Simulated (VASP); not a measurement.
# TaSe2 (P-6m2) in VASP: single point with PBE+D3(BJ)

Aim: the single point of TaSe2 with PBE+D3(BJ).

All numbers are computed with VASP 6.6.1; they aren't measurements. Logs are shortened: lines on timing, memory, paths and dates and some standing lists are left out, and cuts for length are marked.

### Step 1. Starting point

It takes space group P-6m2 (No. 187, hexagonal). The conventional cell has a = 3.425 Å, b = 3.425 Å, c = 24.884 Å, α = 90.00°, β = 90.00°, γ = 120.00°. Around Ta (site symmetry 3m) lie 6 Se at 2.59 to 2.60 Å. Ta (site symmetry -6m2) is surrounded by 6 Se at 2.60 Å. Around Ta (site symmetry -6m2) lie 6 Se at 2.59 Å. Se (site symmetry 3m) has 3 Ta at 2.59 Å as nearest neighbours. Se (site symmetry 3m) is surrounded by 3 Ta at 2.59 Å. Se (site symmetry 3m) is surrounded by 3 Ta at 2.60 Å. Se (site symmetry 3m) is surrounded by 3 Ta at 2.60 Å.

Measurements of this composition are mostly on another form, of space group No. 194.

### Step 2. Single point, PBE+D3(BJ)

The input, INCAR:

```
PREC     = Accurate       # precision mode
ENCUT    = 520            # plane-wave cutoff, eV
EDIFF    = 1E-6           # SCF threshold, eV
ISMEAR   = 0              # smearing method
SIGMA    = 0.1            # smearing width, eV
LREAL    = False          # projectors in reciprocal space
LASPH    = True           # aspherical terms in the spheres
NELM     = 100            # most SCF steps
ALGO     = Fast           # electronic algorithm
ISIF     = 2              # what is computed and relaxed
LWAVE    = False          # write WAVECAR
LCHARG   = False          # write CHGCAR
GGA      = PE             # functional
IVDW     = 12             # dispersion correction
NBANDS   = 58             # bands
```

The input, KPOINTS:

```
regular mesh
0
Gamma
  12 12 2
```

The input, POSCAR:

```
TaSe2
1.0
    3.4247328164      0.0000000000      0.0000000000
   -1.7123664082      2.9659056202      0.0000000000
    0.0000000000      0.0000000000     24.8835174991
Ta Se
4 8
Direct
    0.6666666667      0.3333333333      0.2517323060
    0.6666666667      0.3333333333      0.7482676940
    0.3333333333      0.6666666667      0.0000000000
    0.6666666667      0.3333333333      0.5000000000
    0.0000000000      0.0000000000      0.3189532349
    0.0000000000      0.0000000000      0.6810467651
    0.3333333333      0.6666666667      0.4325486872
    0.3333333333      0.6666666667      0.5674513128
    0.0000000000      0.0000000000      0.1840539384
    0.6666666667      0.3333333333      0.9324550189
    0.0000000000      0.0000000000      0.8159460616
    0.6666666667      0.3333333333      0.0675449811
```

Potentials or basis: VASP PAW PBE potentials, release 64 (Ta_pv, Se).

On the command line:

```sh
$ cat potpaw_PBE.64/Ta_pv/POTCAR potpaw_PBE.64/Se/POTCAR > POTCAR
$ mpirun -np 1 vasp_std > vasp.out
```

OUTCAR:

```text
PREC = Accurate
   ENCUT = 520
   EDIFF = 1E-6
   ISMEAR = 0
   LREAL = False
   LASPH = True
   NELM = 100
   ISIF = 2
   GGA = PE
   IVDW = 12
 IVDW          = 12

 ion  position               nearest neighbor table
   1  0.667  0.333  0.252-   5 2.59   5 2.59   5 2.59   9 2.60   9 2.60   9 2.60
   2  0.667  0.333  0.748-   6 2.59   6 2.59   6 2.59  11 2.60  11 2.60  11 2.60
   3  0.333  0.667  0.000-  10 2.60  12 2.60  10 2.60  12 2.60  10 2.60  12 2.60
   4  0.667  0.333  0.500-   7 2.59   8 2.59   7 2.59   8 2.59   7 2.59   8 2.59
   5  0.000  0.000  0.319-   1 2.59   1 2.59   1 2.59
   6  0.000  0.000  0.681-   2 2.59   2 2.59   2 2.59
   7  0.333  0.667  0.433-   4 2.59   4 2.59   4 2.59
   8  0.333  0.667  0.567-   4 2.59   4 2.59   4 2.59
   9  0.000  0.000  0.184-   1 2.60   1 2.60   1 2.60
  10  0.667  0.333  0.932-   3 2.60   3 2.60   3 2.60
  11  0.000  0.000  0.816-   2 2.60   2 2.60   2 2.60
  12  0.667  0.333  0.068-   3 2.60   3 2.60   3 2.60

  LATTYP: Found a hexagonal cell.
 ALAT       =     3.4247328164
 C/A-ratio  =     7.2658273895

  Lattice vectors:

 A1 = (   3.4247328164,   0.0000000000,   0.0000000000)
 A2 = (  -1.7123664082,   2.9659056202,   0.0000000000)
 A3 = (   0.0000000000,   0.0000000000,  24.8835174991)

Analysis of symmetry for initial positions (statically):
=====================================================================
 Subroutine PRICEL returns:
 Original cell was already a primitive cell.

 Routine SETGRP: Setting up the symmetry group for a
 hexagonal supercell.

 Subroutine GETGRP returns: Found 12 space group operations
 (whereof 12 operations were pure point group operations)
 out of a pool of 24 trial point group operations.

The static configuration has the point symmetry D_3h.

Analysis of symmetry for dynamics (positions and initial velocities):
=====================================================================
 Subroutine PRICEL returns:
 Original cell was already a primitive cell.

 Routine SETGRP: Setting up the symmetry group for a
 hexagonal supercell.

 Subroutine GETGRP returns: Found 12 space group operations
 (whereof 12 operations were pure point group operations)
 out of a pool of 24 trial point group operations.

The dynamic configuration has the point symmetry D_3h.

 Subroutine INISYM returns: Found 12 space group operations
 (whereof 12 operations are pure point group operations),
 and found     1 'primitive' translations

----------------------------------------------------------------------------------------

                                     Primitive cell

  volume of cell :     252.7527

  direct lattice vectors                    reciprocal lattice vectors
     3.424732816  0.000000000  0.000000000     0.291993581  0.168582573  0.000000000
    -1.712366408  2.965905620  0.000000000     0.000000000  0.337165146  0.000000000
     0.000000000  0.000000000 24.883517499     0.000000000  0.000000000  0.040187244

  length of vectors
     3.424732816  3.424732816 24.883517499     0.337165146  0.337165146  0.040187244

  position of ions in fractional coordinates (direct lattice)
     0.666666667  0.333333333  0.251732306
     0.666666667  0.333333333  0.748267694
     0.333333333  0.666666667  0.000000000
     0.666666667  0.333333333  0.500000000
     0.000000000  0.000000000  0.318953235
     0.000000000  0.000000000  0.681046765
     0.333333333  0.666666667  0.432548687
     0.333333333  0.666666667  0.567451313
     0.000000000  0.000000000  0.184053938
     0.666666667  0.333333333  0.932455019
     0.000000000  0.000000000  0.815946062
     0.666666667  0.333333333  0.067544981

  ion indices of the primitive-cell ions
   primitive index   ion index
                 1           1
                 2           2
                 3           3
                 4           4
                 5           5
                 6           6
                 7           7
                 8           8
                 9           9
                10          10
                11          11
                12          12

----------------------------------------------------------------------------------------

 KPOINTS: regular mesh

Automatic generation of k-mesh.
 Grid dimensions read from file:
 generate k-points for:   12   12    2

 Generating k-lattice:

  Cartesian coordinates                     Fractional coordinates (reciprocal lattice)
     0.024332798  0.014048548  0.000000000     0.083333333 -0.000000000  0.000000000
     0.000000000  0.028097095  0.000000000     0.000000000  0.083333333  0.000000000
     0.000000000  0.000000000  0.020093622     0.000000000  0.000000000  0.500000000

  Length of vectors
     0.028097095  0.028097095  0.020093622

  Shift w.r.t. Gamma in fractional coordinates (k-lattice)
     0.000000000  0.000000000  0.000000000

 Subroutine IBZKPT returns following result:
 ===========================================

 Found     38 irreducible k-points:

 Following reciprocal coordinates:
            Coordinates               Weight
  0.000000  0.000000  0.000000      1.000000
  0.083333  0.000000  0.000000      6.000000
  0.166667  0.000000  0.000000      6.000000
  0.250000  0.000000  0.000000      6.000000
  0.333333  0.000000  0.000000      6.000000
  0.416667 -0.000000  0.000000      6.000000
[... 16 lines left out ...]
  0.250000  0.000000  0.500000      6.000000
  0.333333  0.000000  0.500000      6.000000
 [... further k-points ...]
   k-points           NKPTS =     38   k-points in BZ     NKDIM =     38   number of bands    NBANDS=     58
   number of dos      NEDOS =    301   number of ions     NIONS =     12
   total plane-waves  NPLWV = 150528
   dimension x,y,z NGX =    28 NGY =   28 NGZ =  192
   dimension x,y,z NGXF=    56 NGYF=   56 NGZF=  384
   ions per type =               4   8
   NGX,Y,Z   is equivalent  to a cutoff of  13.59, 13.59, 12.83 a.u.
   NGXF,Y,Z  is equivalent  to a cutoff of  27.18, 27.18, 25.65 a.u.
 SYSTEM =  unknown system
   PREC   = accura    normal or accurate (medium, high low for compatibility)
   ISTART =      0    job   : 0-new  1-cont  2-samecut
   ICHARG =      2    charge: 1-file 2-atom 10-const
   ISPIN  =      1    spin polarized calculation?
   LNONCOLLINEAR =      F non collinear calculations
   LSORBIT =      F    spin-orbit coupling
   LASPH  =      T    aspherical Exc in radial PAW
   ENCUT  =  520.0 eV  38.22 Ry    6.18 a.u.   6.37  6.37 46.27*2*pi/ulx,y,z
   NELM   =    100;   NELMIN=  2; NELMDL= -5     # of ELM steps
   EDIFF  = 0.1E-05   stopping-criterion for ELM
   LREAL  =      F    real-space projection
   EDIFFG = 0.1E-04   stopping-criterion for IOM
   NSW    =      0    number of steps for IOM
   IBRION =     -1    ionic relax: 0-MD 1-quasi-New 2-CG
   NFREE  =      0    steps in history (QN), initial steepest desc. (CG)
   ISIF   =      2    stress and relaxation
   ISYM   =      2    0-nonsym 1-usesym 2-fastsym
   POTIM  = 0.5000    time-step for ionic-motion
   TEBEG  =    0.0;   TEEND  =   0.0 temperature during run
   PSTRESS=    0.0 pullay stress
   NELECT =      92.0000    total number of electrons
   NUPDOWN=      -1.0000    fix difference up-down
   EMIN   =  10.00;   EMAX   =-10.00  energy-range for DOS
   EFERMI =   0.00;   METHOD = LEGACY
   ISMEAR =     0;   SIGMA  =   0.10  broadening in eV -4-tet -1-fermi 0-gaus
   EFERMI_NEDOS =   21; number of points for ismear=-14 and -15
   IALGO  =     68    algorithm
   IMIX   =      4    mixing-type and parameters
     AMIX     =   0.40;   BMIX     =  1.00
     AMIX_MAG =   1.60;   BMIX_MAG =  1.00
  volume/ion in A,a.u.               =      21.06       142.14
  Fermi-wavevector in a.u.,A,eV,Ry     =   1.168886  2.208874 18.589567  1.366295
  Thomas-Fermi vector in A             =   2.305367
   LORBIT       =      0    0 simple, 1 ext, 2 COOP (PROOUT), +10 PAW based schemes
   GGA     = PE    functional components
   LHFCALC =     F    Hartree Fock is set to
   AEXX    =    0.0000 exact exchange contribution
   IVDW    =    12    specifies the selected vdW correction
   LEPSILON=     F    determine dielectric tensor
   LRPA    =     F    only Hartree local field effects (RPA)
 non-spin polarized calculation
 RMM-DIIS sequential band-by-band and
 Gauss-broadening in eV      SIGMA  =   0.10
  energy-cutoff  :      520.00
  volume of cell :      252.75
 maximum number of plane-waves:      6858
 NGX is ok and might be reduce to    28
   NGX = 13   NGY = 13   NGZ = 93

 number of electron      92.0000000 magnetization

 Free energy of the ion-electron system (eV)
  ---------------------------------------------------
  ext. energy  EPLUGINS =         0.00000000
  ---------------------------------------------------
  free energy    TOTEN  =       -84.73942739 eV

  energy without entropy =      -84.68867849  energy(sigma->0) =      -84.71405294

 E-fermi :   4.5008     XC(G=0): -10.5676

 val. band max:        4.5000777339   @ k =   0.2500   0.0000   0.5000
 cond. band min:       4.5074279418   @ k =   0.2500   0.0000   0.0000
 fundamental gap:      0.0073502079
 Fermi energy:         4.5007568812

 k-point     1 :       0.0000    0.0000    0.0000
  band No.  band energies     occupation
      1     -30.0786      2.00000
      2     -30.0612      2.00000
      3     -30.0576      2.00000
      4     -30.0576      2.00000
      5     -30.0063      2.00000
      6     -30.0063      2.00000
[... 50 lines left out ...]
     57       7.9005      0.00000
     58       7.9274      0.00000

 k-point     2 :       0.0833    0.0000    0.0000
  band No.  band energies     occupation
      1     -30.0756      2.00000
      2     -30.0582      2.00000
      3     -30.0546      2.00000
      4     -30.0546      2.00000
      5     -30.0215      2.00000
      6     -30.0099      2.00000
[... 50 lines left out ...]
     57       7.7665      0.00000
     58       7.8444      0.00000

 k-point     3 :       0.1667    0.0000    0.0000
  band No.  band energies     occupation
      1     -30.0673      2.00000
      2     -30.0627      2.00000
      3     -30.0509      2.00000
      4     -30.0499      2.00000
      5     -30.0463      2.00000
      6     -30.0463      2.00000
[... 1216 lines left out ...]
      3     -30.0997      2.00000
      4     -30.0997      2.00000
      5     -30.0560      2.00000
      6     -30.0387      2.00000
[... 50 lines left out ...]
     57       8.1353      0.00000
     58       8.4040      0.00000

 k-point    24 :       0.3333    0.0000    0.5000
  band No.  band energies     occupation
      1     -30.1733      2.00000
      2     -30.1612      2.00000
      3     -30.1546      2.00000
      4     -30.1546      2.00000
      5     -30.0453      2.00000
      6     -30.0446      2.00000
[... 50 lines left out ...]
     57       8.2284      0.00000
     58       8.7032      0.00000

 [... further k-points ...]

------------------------ aborting loop because EDIFF is reached ----------------------------------------

 Edisp (eV)   -5.54455

 E8    (eV) :    -2.5051

  FORCE on cell =-STRESS in cart. coord.  units (eV):
  Direction    XX          YY          ZZ          XY          YZ          ZX
  --------------------------------------------------------------------------------------
  -------------------------------------------------------------------------------------
  Total       0.29588     0.29588     0.39427     0.00000    -0.00000    -0.00000
  in kB       1.87558     1.87558     2.49927     0.00000    -0.00000    -0.00000
  external pressure =        2.08 kB  Pullay stress =        0.00 kB

 VOLUME and BASIS-vectors are now :
 -----------------------------------------------------------------------------
  energy-cutoff  :      520.00
  volume of cell :      252.75
      direct lattice vectors                 reciprocal lattice vectors
     3.424732816  0.000000000  0.000000000     0.291993581  0.168582573  0.000000000
    -1.712366408  2.965905620  0.000000000     0.000000000  0.337165146  0.000000000
     0.000000000  0.000000000 24.883517499     0.000000000  0.000000000  0.040187244

 POSITION                                       TOTAL-FORCE (eV/Angst)
 -----------------------------------------------------------------------------------
      1.71237      0.98864      6.26399        -0.000000     -0.000000      0.002248
      1.71237      0.98864     18.61953        -0.000000      0.000000     -0.002248
     -0.00000      1.97727      0.00000         0.000000      0.000000      0.000000
      1.71237      0.98864     12.44176         0.000000      0.000000      0.000000
      0.00000      0.00000      7.93668         0.000000      0.000000      0.034914
      0.00000      0.00000     16.94684         0.000000      0.000000     -0.034914
     -0.00000      1.97727     10.76333        -0.000000     -0.000000     -0.036722
     -0.00000      1.97727     14.12018        -0.000000      0.000000      0.036722
      0.00000      0.00000      4.57991        -0.000000      0.000000     -0.031169
      1.71237      0.98864     23.20276        -0.000000     -0.000000     -0.030320
      0.00000      0.00000     20.30361         0.000000      0.000000      0.031169
      1.71237      0.98864      1.68076        -0.000000      0.000000      0.030320
 -----------------------------------------------------------------------------------
    total drift:                                0.000000     -0.000000      0.000000

  FREE ENERGIE OF THE ION-ELECTRON SYSTEM (eV)
  ---------------------------------------------------
  free  energy   TOTEN  =       -90.2839792145 eV

  energy  without entropy=      -90.2332303194  energy(sigma->0) =      -90.25860477
```

Run time: 10 min. Hardware: 1 thread of Intel Xeon 6975P-C (Granite Rapids), shared host; peak memory 0.64 GiB.

Results:

* Free energy: -90.2840 eV
* Pressure: 0.2 GPa
* Largest force: 0.037 eV/Å
* Band gap on the k mesh: none (metal or under the smearing width)
* Dispersion energy per atom: -0.462 eV

Forces in eV/Å, atoms in the order of the input:
```
Ta   0.000  0.000  0.002
Ta   0.000  0.000 -0.002
Ta   0.000  0.000  0.000
Ta   0.000  0.000  0.000
Se   0.000  0.000  0.035
Se   0.000  0.000 -0.035
Se   0.000  0.000 -0.037
Se   0.000  0.000  0.037
Se   0.000  0.000 -0.031
Se   0.000  0.000 -0.030
Se   0.000  0.000  0.031
Se   0.000  0.000  0.030
```

Levels at points of the mesh, in eV from the Fermi level:
```tsv
k point	band 42	band 43	band 44	band 45	band 46	band 47	band 48	band 49
(0.00, 0.00, 0.00)	-0.81	-0.81	0.10	0.23	1.12	1.13	1.34	3.06
(0.50, 0.00, 0.00)	-0.93	-0.93	-0.72	-0.56	-0.37	-0.33	-0.26	3.21
(0.00, 0.00, 0.50)	-0.81	-0.67	-0.67	0.73	0.82	1.27	1.31	3.06
(0.50, 0.00, 0.50)	-1.07	-0.79	-0.77	-0.54	-0.38	-0.34	-0.26	3.21
```

The run has no spin-orbit coupling, so splittings on Ta are missing.
